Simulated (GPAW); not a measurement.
# Ta3W (Fm-3m) in GPAW: further runs

One crystal, Ta3W, is run at these levels: PBEsol; tasks: relaxation of cell and atoms.

All numbers are computed with GPAW 26.7.0; they aren't measurements. Logs are shortened: lines on timing, memory, paths and dates and some standing lists are left out, and cuts for length are marked. The log counts tension as positive stress, the text compression.

**1. The crystal as given**

It takes space group Fm-3m (No. 225, cubic). Conventional cell: a = 6.534 Å, b = 6.534 Å, c = 6.534 Å, α = 90.00°, β = 90.00°, γ = 90.00°. W (site symmetry m-3m) has 8 Ta at 2.83 Å as nearest neighbours. Around Ta (site symmetry m-3m) lie 8 Ta at 2.83 Å. Ta (site symmetry -43m) has 4 W at 2.83 Å and 4 Ta at 2.83 Å as nearest neighbours.

The cell comes from a database or a generator and needn't be the stable form of this composition.

**2. Relaxation of cell and atoms, PBEsol**

run.py

```python
from ase import Atoms
from ase.filters import FrechetCellFilter
from ase.io import write
from ase.optimize import BFGS
from gpaw import GPAW, PW, setup_paths

setup_paths.insert(0, '.')

atoms = Atoms(['W', 'Ta', 'Ta', 'Ta'],
              cell=[[0.0, 3.2671732, 3.2671732],
                    [3.2671732, 0.0, 3.2671732],
                    [3.2671732, 3.2671732, 0.0]],
              scaled_positions=[[0.0, 0.0, 0.0],
                                [0.5, 0.5, 0.5],
                                [0.75, 0.75, 0.75],
                                [0.25, 0.25, 0.25]],
              pbc=True)

calc = GPAW(mode=PW(600),
            xc='PBEsol',
            kpts={'size': (6, 6, 6), 'gamma': True},
            occupations={'name': 'fermi-dirac', 'width': 0.05},
            nbands=48,
            convergence={'density': 1e-05, 'forces': 0.0001},
            maxiter=150,
            txt='gpaw.txt')
atoms.calc = calc
opt = BFGS(FrechetCellFilter(atoms), trajectory='relax.traj', logfile='-')
done = opt.run(fmax=0.02, steps=60)
calc.write('gs.gpw')
write('result.traj', atoms)
print('Converged:', done)
print('Cell:', atoms.cell.cellpar().round(4))
print('Volume:', round(atoms.get_volume(), 4))
print(atoms.get_scaled_positions().round(5))
```

Potentials or basis: PAW data sets generated in the run's folder for this functional, pw.

Run with:

```bash
gpaw-setup -f PBEsol Ta W
OMP_NUM_THREADS=1 python run.py
```

gpaw.txt:

```text
__  _  _
 | _ |_)|_||  |
 |__||  | ||/\| - 26.7.0

Input parameters:
  mode=PW(ecut=600.0),
  convergence={'density': 1e-05, 'forces': 0.0001},
  kpts=MonkhorstPack(size=(6, 6, 6), gamma=True),
  maxiter=150,
  nbands=48,
  occupations=Occupations(name='fermi-dirac', width=0.05),
  xc=XC(name='PBEsol')

Diagonalizing LCAO Hamiltonian
Converting LCAO to pw mode

                      Ta

                 Ta

            Ta

       W

Atoms  # Å, Bohr magnetons
|   | symbol |        x |        y |        z |    initial magnetic moments |
|---|--------|----------|----------|----------|-----------------------------|
| 0 |      W | 0.000000 | 0.000000 | 0.000000 | ( 0.0000,  0.0000,  0.0000) |
| 1 |     Ta | 3.267173 | 3.267173 | 3.267173 | ( 0.0000,  0.0000,  0.0000) |
| 2 |     Ta | 4.900760 | 4.900760 | 4.900760 | ( 0.0000,  0.0000,  0.0000) |
| 3 |     Ta | 1.633587 | 1.633587 | 1.633587 | ( 0.0000,  0.0000,  0.0000) |

Unit cell  # Å
| periodic |        x |        y |        z |  lengths |    angles |
|----------|----------|----------|----------|----------|-----------|
|      yes | 0.000000 | 3.267173 | 3.267173 | 4.620481 | 60.000000 |
|      yes | 3.267173 | 0.000000 | 3.267173 | 4.620481 | 60.000000 |
|      yes | 3.267173 | 3.267173 | 0.000000 | 4.620481 | 60.000000 |

Number of symmetries: 48
Symmetry operations  # r_c * U_cc + t_c -> r_c
|    | kind |            matrix            |
|----|------|------------------------------|
|  0 |  σ   |  1, 0, 0,  1, 0,-1,  1,-1, 0 |
|  1 |  C2  |  1, 0, 0,  1,-1, 0,  1, 0,-1 |
|  2 |  E   |  1, 0, 0,  0, 1, 0,  0, 0, 1 |
|  3 |  σ   |  1, 0, 0,  0, 0, 1,  0, 1, 0 |
|  4 |  C4  |  1, 0,-1,  1, 0, 0,  1,-1, 0 |
|  5 |  S6  |  1, 0,-1,  1,-1, 0,  1, 0, 0 |
|  6 |  σ   |  1, 0,-1,  0, 1,-1,  0, 0,-1 |
|  7 |  C3  |  1, 0,-1,  0, 0,-1,  0, 1,-1 |
|  8 |  S6  |  1,-1, 0,  1, 0, 0,  1, 0,-1 |
|  9 |  C4  |  1,-1, 0,  1, 0,-1,  1, 0, 0 |
| 10 |  C3  |  1,-1, 0,  0,-1, 1,  0,-1, 0 |
| 11 |  σ   |  1,-1, 0,  0,-1, 0,  0,-1, 1 |
| 12 |  σ   |  0, 1, 0,  1, 0, 0,  0, 0, 1 |
| 13 |  C4  |  0, 1, 0,  0, 1,-1, -1, 1, 0 |
| 14 |  C3  |  0, 1, 0,  0, 0, 1,  1, 0, 0 |
| 15 |  S6  |  0, 1, 0, -1, 1, 0,  0, 1,-1 |
| 16 |  C2  |  0, 1,-1,  1, 0,-1,  0, 0,-1 |
| 17 |  σ   |  0, 1,-1,  0, 1, 0, -1, 1, 0 |
| 18 |  S4  |  0, 1,-1,  0, 0,-1,  1, 0,-1 |
| 19 |  C4  |  0, 1,-1, -1, 1, 0,  0, 1, 0 |
| 20 |  C3  |  0, 0, 1,  1, 0, 0,  0, 1, 0 |
| 21 |  σ   |  0, 0, 1,  0, 1, 0,  1, 0, 0 |
[... 199 lines left out ...]
|         17 |         8.014 |     2.000 |
|         18 |         8.014 |     2.000 |
|         19 |        10.565 |     2.000 |
|         20 |        10.565 |     2.000 |
|         21 |        10.565 |     2.000 |
|         22 |        10.753 |     2.000 |
[... 8 lines left out ...]
|         31 |        16.806 |     0.000 |
|         32 |        17.315 |     0.000 |
|        ... |               |           |
|         47 |        25.208 |     0.000 |

No gap
No difference between direct/indirect transitions

Stress tensor  # eV/Ang^3
|        x |         y |         z |
|----------|-----------|-----------|
| 0.029021 |  0.000000 |  0.000000 |
| 0.000000 |  0.029021 | -0.000000 |
| 0.000000 | -0.000000 |  0.029021 |

Forces  # eV/Ang
|        x |       y |        z |
|----------|---------|----------|
|  0.00000 | 0.00000 | -0.00000 |  # W    0
|  0.00000 | 0.00000 |  0.00000 |  # Ta   1
| -0.00000 | 0.00000 |  0.00000 |  # Ta   2
|  0.00000 | 0.00000 |  0.00000 |  # Ta   3

Interpolating wave functions to new cell

                      Ta

                 Ta

            Ta

       W

Atoms  # Å, Bohr magnetons
|   | symbol |        x |         y |         z |    initial magnetic moments |
|---|--------|----------|-----------|-----------|-----------------------------|
| 0 |      W | 0.000000 | -0.000000 | -0.000000 | ( 0.0000,  0.0000,  0.0000) |
| 1 |     Ta | 3.261274 |  3.261274 |  3.261274 | ( 0.0000,  0.0000,  0.0000) |
| 2 |     Ta | 4.891910 |  4.891910 |  4.891910 | ( 0.0000,  0.0000,  0.0000) |
| 3 |     Ta | 1.630637 |  1.630637 |  1.630637 | ( 0.0000,  0.0000,  0.0000) |

Unit cell  # Å
| periodic |         x |        y |        z |  lengths |    angles |
|----------|-----------|----------|----------|----------|-----------|
|      yes | -0.000000 | 3.261274 | 3.261274 | 4.612137 | 60.000000 |
|      yes |  3.261274 | 0.000000 | 3.261274 | 4.612137 | 60.000000 |
|      yes |  3.261274 | 3.261274 | 0.000000 | 4.612137 | 60.000000 |

Number of symmetries: 48
Symmetry operations  # r_c * U_cc + t_c -> r_c
|    | kind |            matrix            |
|----|------|------------------------------|
|  0 |  σ   |  1, 0, 0,  1, 0,-1,  1,-1, 0 |
|  1 |  C2  |  1, 0, 0,  1,-1, 0,  1, 0,-1 |
|  2 |  E   |  1, 0, 0,  0, 1, 0,  0, 0, 1 |
|  3 |  σ   |  1, 0, 0,  0, 0, 1,  0, 1, 0 |
|  4 |  C4  |  1, 0,-1,  1, 0, 0,  1,-1, 0 |
|  5 |  S6  |  1, 0,-1,  1,-1, 0,  1, 0, 0 |
|  6 |  σ   |  1, 0,-1,  0, 1,-1,  0, 0,-1 |
|  7 |  C3  |  1, 0,-1,  0, 0,-1,  0, 1,-1 |
|  8 |  S6  |  1,-1, 0,  1, 0, 0,  1, 0,-1 |
|  9 |  C4  |  1,-1, 0,  1, 0,-1,  1, 0, 0 |
| 10 |  C3  |  1,-1, 0,  0,-1, 1,  0,-1, 0 |
| 11 |  σ   |  1,-1, 0,  0,-1, 0,  0,-1, 1 |
| 12 |  σ   |  0, 1, 0,  1, 0, 0,  0, 0, 1 |
| 13 |  C4  |  0, 1, 0,  0, 1,-1, -1, 1, 0 |
| 14 |  C3  |  0, 1, 0,  0, 0, 1,  1, 0, 0 |
| 15 |  S6  |  0, 1, 0, -1, 1, 0,  0, 1,-1 |
| 16 |  C2  |  0, 1,-1,  1, 0,-1,  0, 0,-1 |
| 17 |  σ   |  0, 1,-1,  0, 1, 0, -1, 1, 0 |
| 18 |  S4  |  0, 1,-1,  0, 0,-1,  1, 0,-1 |
| 19 |  C4  |  0, 1,-1, -1, 1, 0,  0, 1, 0 |
| 20 |  C3  |  0, 0, 1,  1, 0, 0,  0, 1, 0 |
| 21 |  σ   |  0, 0, 1,  0, 1, 0,  1, 0, 0 |
[... 197 lines left out ...]
|         17 |         8.061 |     2.000 |
|         18 |         8.061 |     2.000 |
|         19 |        10.641 |     2.000 |
|         20 |        10.641 |     2.000 |
|         21 |        10.641 |     2.000 |
|         22 |        10.829 |     2.000 |
[... 8 lines left out ...]
|         31 |        16.914 |     0.000 |
|         32 |        17.428 |     0.000 |
|        ... |               |           |
|         47 |        25.357 |     0.000 |

No gap
No difference between direct/indirect transitions

Stress tensor  # eV/Ang^3
|        x |         y |         z |
|----------|-----------|-----------|
| 0.021576 |  0.000000 |  0.000000 |
| 0.000000 |  0.021576 | -0.000000 |
| 0.000000 | -0.000000 |  0.021576 |

Forces  # eV/Ang
|       x |        y |        z |
|---------|----------|----------|
| 0.00000 | -0.00000 | -0.00000 |  # W    0
| 0.00000 |  0.00000 |  0.00000 |  # Ta   1
| 0.00000 | -0.00000 | -0.00000 |  # Ta   2
| 0.00000 |  0.00000 |  0.00000 |  # Ta   3

Interpolating wave functions to new cell

                      Ta

                 Ta

            Ta

       W

Atoms  # Å, Bohr magnetons
|   | symbol |        x |        y |        z |    initial magnetic moments |
|---|--------|----------|----------|----------|-----------------------------|
| 0 |      W | 0.000000 | 0.000000 | 0.000000 | ( 0.0000,  0.0000,  0.0000) |
| 1 |     Ta | 3.244591 | 3.244591 | 3.244591 | ( 0.0000,  0.0000,  0.0000) |
| 2 |     Ta | 4.866886 | 4.866886 | 4.866886 | ( 0.0000,  0.0000,  0.0000) |
| 3 |     Ta | 1.622295 | 1.622295 | 1.622295 | ( 0.0000,  0.0000,  0.0000) |

Unit cell  # Å
| periodic |         x |         y |         z |  lengths |    angles |
|----------|-----------|-----------|-----------|----------|-----------|
|      yes | -0.000000 |  3.244591 |  3.244591 | 4.588544 | 60.000000 |
|      yes |  3.244591 | -0.000000 |  3.244591 | 4.588544 | 60.000000 |
|      yes |  3.244591 |  3.244591 | -0.000000 | 4.588544 | 60.000000 |

Number of symmetries: 48
Symmetry operations  # r_c * U_cc + t_c -> r_c
|    | kind |            matrix            |
|----|------|------------------------------|
|  0 |  σ   |  1, 0, 0,  1, 0,-1,  1,-1, 0 |
|  1 |  C2  |  1, 0, 0,  1,-1, 0,  1, 0,-1 |
|  2 |  E   |  1, 0, 0,  0, 1, 0,  0, 0, 1 |
|  3 |  σ   |  1, 0, 0,  0, 0, 1,  0, 1, 0 |
|  4 |  C4  |  1, 0,-1,  1, 0, 0,  1,-1, 0 |
|  5 |  S6  |  1, 0,-1,  1,-1, 0,  1, 0, 0 |
|  6 |  σ   |  1, 0,-1,  0, 1,-1,  0, 0,-1 |
|  7 |  C3  |  1, 0,-1,  0, 0,-1,  0, 1,-1 |
|  8 |  S6  |  1,-1, 0,  1, 0, 0,  1, 0,-1 |
|  9 |  C4  |  1,-1, 0,  1, 0,-1,  1, 0, 0 |
| 10 |  C3  |  1,-1, 0,  0,-1, 1,  0,-1, 0 |
| 11 |  σ   |  1,-1, 0,  0,-1, 0,  0,-1, 1 |
| 12 |  σ   |  0, 1, 0,  1, 0, 0,  0, 0, 1 |
| 13 |  C4  |  0, 1, 0,  0, 1,-1, -1, 1, 0 |
| 14 |  C3  |  0, 1, 0,  0, 0, 1,  1, 0, 0 |
| 15 |  S6  |  0, 1, 0, -1, 1, 0,  0, 1,-1 |
| 16 |  C2  |  0, 1,-1,  1, 0,-1,  0, 0,-1 |
| 17 |  σ   |  0, 1,-1,  0, 1, 0, -1, 1, 0 |
| 18 |  S4  |  0, 1,-1,  0, 0,-1,  1, 0,-1 |
| 19 |  C4  |  0, 1,-1, -1, 1, 0,  0, 1, 0 |
| 20 |  C3  |  0, 0, 1,  1, 0, 0,  0, 1, 0 |
| 21 |  σ   |  0, 0, 1,  0, 1, 0,  1, 0, 0 |
[... 153 lines left out ...]
convergence criteria:
- Maximum integral of absolute [dens]ity change: 1e-05 electrons / valence electron
- Maximum change in the atomic [forces] across last 2 cycles: 0.0001 eV/Ang OR
Maximum error relative to the maximum force is below inf
- Maximum [total energy] change in last 3 cyles: 0.0005 eV / valence electron
- Maximum integral of absolute [eigenst]ate change: 4e-08 eV^2 / valence electron
maximum number of iterations: 150

SCF iterations
|iter     | |      energy | eigst |  dens |force |
|---------|-|-------------|-------|-------|------|
|iter:   1| |  -44.397865 | -1.57 |       |      |
|iter:   2| |  -44.394163 | -3.96 | -2.16 |      |
|iter:   3| |  -44.381162c| -3.23 | -2.21 |      |
|iter:   4| |  -44.378999c| -4.06 | -2.58 |      |
|iter:   5| |  -44.378726c| -5.19 | -2.91 |      |
|iter:   6| |  -44.378869c| -6.30 | -3.48 |      |
|iter:   7| |  -44.378962c| -6.32 | -3.68 |      |
|iter:   8| |  -44.378963c| -8.21c| -4.75 |      |
|iter:   9| |  -44.378963c| -8.93c| -5.15c|      |
|iter:  10| |  -44.378963c| -9.71c| -6.35c|-16.64c|

Converged in 10 steps
Energy contributions relative to reference atoms: (reference = -1710781.192101)

Energy contributions:
  Kinetic:          30.691205
  Coulomb:         -32.783477
  Zero:             -0.834264
  External:          0.000000
  Xc:              -41.432388
  Entropy:          -0.040078
  Spinorbit:         0.000000
  ----------------------------
  Free energy:     -44.399002
  Extrapolated:    -44.378963

dipole moment: (-24.230394, -24.230394, -24.230394)  # |e|*Ang
[... 7 lines left out ...]
|         17 |         8.194 |     2.000 |
|         18 |         8.194 |     2.000 |
|         19 |        10.859 |     2.000 |
|         20 |        10.859 |     2.000 |
|         21 |        10.859 |     2.000 |
|         22 |        11.046 |     2.000 |
[... 8 lines left out ...]
|         31 |        17.225 |     0.000 |
|         32 |        17.751 |     0.000 |
|        ... |               |           |
|         47 |        25.783 |     0.000 |

No gap
No difference between direct/indirect transitions

Stress tensor  # eV/Ang^3
|         x |         y |         z |
|-----------|-----------|-----------|
| -0.000348 | -0.000000 | -0.000000 |
| -0.000000 | -0.000348 |  0.000000 |
| -0.000000 |  0.000000 | -0.000348 |

Forces  # eV/Ang
|        x |        y |        z |
|----------|----------|----------|
|  0.00000 |  0.00000 |  0.00000 |  # W    0
| -0.00000 |  0.00000 |  0.00000 |  # Ta   1
|  0.00000 |  0.00000 | -0.00000 |  # Ta   2
| -0.00000 | -0.00000 | -0.00000 |  # Ta   3

# Writing to gs.gpw (mode='')
```

It took 1.7 min on 1 thread of Arm Neoverse V2, shared host; peak memory 0.24 GiB.

Results:

| Property | Result |
| --- | --- |
| Free energy | -44.3990 eV |
| Relaxed volume | 17.08 Å³/atom |
| Relaxed cell | a = 4.589 Å, b = 4.589 Å, c = 4.589 Å, α = 60.00°, β = 60.00°, γ = 60.00° |
| Space group after relaxing (to 0.05 Å) | Fm-3m (No. 225) |
| Energy gained by relaxing | 5.0 meV/atom |
| Ionic steps | 3 |
| Pressure after relaxing | 0.1 GPa |
| Band gap on the k mesh | none (metal or under the smearing width) |

Step by step:
| step | energy change (eV) | largest force (eV/Å) | pressure (GPa) | volume (Å³) |
| --- | --- | --- | --- | --- |
| 1 | 0.0000 | 0.0000 | -4.65 | 69.75 |
| 2 | -0.0093 | 0.0000 | -3.46 | 69.37 |
| 3 | -0.0200 | 0.0000 | 0.06 | 68.31 |

Final structure:
```cif
data_structure
_symmetry_space_group_name_H-M 'P 1'
_symmetry_Int_Tables_number 1
_cell_length_a 4.5885
_cell_length_b 4.5885
_cell_length_c 4.5885
_cell_angle_alpha 60.000
_cell_angle_beta 60.000
_cell_angle_gamma 60.000
_cell_volume 68.31
loop_
_atom_site_label
_atom_site_type_symbol
_atom_site_fract_x
_atom_site_fract_y
_atom_site_fract_z
_atom_site_occupancy
W1 W 0.00000 0.00000 0.00000 1
Ta1 Ta 0.50000 0.50000 0.50000 1
Ta2 Ta 0.75000 0.75000 0.75000 1
Ta3 Ta 0.25000 0.25000 0.25000 1
```

Caveat: the real-space grid changes only in steps as the cell moves.

**3. Relaxation of cell and atoms, PBEsol, target pressure 2 GPa, at which the enthalpy is minimised**

run.py: that of step 2 with these lines changed.

```diff
@@ -4,2 +4,3 @@
 from ase.optimize import BFGS
+from ase.units import GPa
 from gpaw import GPAW, PW, setup_paths
@@ -27,3 +28,3 @@
 atoms.calc = calc
-opt = BFGS(FrechetCellFilter(atoms), trajectory='relax.traj', logfile='-')
+opt = BFGS(FrechetCellFilter(atoms, scalar_pressure=2 * GPa), trajectory='relax.traj', logfile='-')
 done = opt.run(fmax=0.02, steps=60)
```

Potentials or basis: PAW data sets generated in the run's folder for this functional, pw.

Run with:

```bash
gpaw-setup -f PBEsol Ta W
OMP_NUM_THREADS=1 python run.py
```

Run time: 1.7 min. Hardware: 1 thread of Arm Neoverse V2, shared host; peak memory 0.25 GiB.

The run converged. Its results:

```
Free energy                                            : -44.3950 eV
Relaxed volume                                         : 16.93 Å³/atom
Relaxed cell                                           : a = 4.575 Å, b = 4.575 Å, c = 4.575 Å, α = 60.00°, β = 60.00°, γ = 60.00°
Space group after relaxing (to 0.05 Å)                 : Fm-3m (No. 225)
Energy change on relaxing (the enthalpy is what falls) : -3.9 meV/atom
Ionic steps                                            : 3
Pressure after relaxing                                : 2.1 GPa
Band gap on the k mesh                                 : none (metal or under the smearing width)
```

Step by step:
| step | energy change (eV) | largest force (eV/Å) | pressure (GPa) | volume (Å³) |
| --- | --- | --- | --- | --- |
| 1 | 0.0000 | 0.0000 | -4.65 | 69.75 |
| 2 | -0.0125 | 0.0000 | -2.94 | 69.21 |
| 3 | -0.0156 | 0.0000 | 2.11 | 67.73 |

Final structure:
```cif
data_structure
_symmetry_space_group_name_H-M 'P 1'
_symmetry_Int_Tables_number 1
_cell_length_a 4.5754
_cell_length_b 4.5754
_cell_length_c 4.5754
_cell_angle_alpha 60.000
_cell_angle_beta 60.000
_cell_angle_gamma 60.000
_cell_volume 67.73
loop_
_atom_site_label
_atom_site_type_symbol
_atom_site_fract_x
_atom_site_fract_y
_atom_site_fract_z
_atom_site_occupancy
W1 W 0.00000 0.00000 0.00000 1
Ta1 Ta 0.50000 0.50000 0.50000 1
Ta2 Ta 0.75000 0.75000 0.75000 1
Ta3 Ta 0.25000 0.25000 0.25000 1
```

Levels at points of the mesh, in eV from the Fermi level:
```
           k point  band 23  band 24  band 25  band 26  band 27  band 28  band 29  band 30
(0.00, 0.00, 0.00)    -1.37    -1.37    -1.37     0.49     0.49     0.49     3.61     3.61
(0.50, 0.50, 0.00)    -1.50    -1.11     0.86     0.86     1.26     1.26     1.78     1.78
(0.50, 0.50, 0.50)    -1.90    -1.60    -1.52    -1.52    -1.14    -1.14     3.61     3.61
```

Caveat: the real-space grid changes only in steps as the cell moves. Spin-orbit coupling is left out, which matters for the levels of Ta, W.
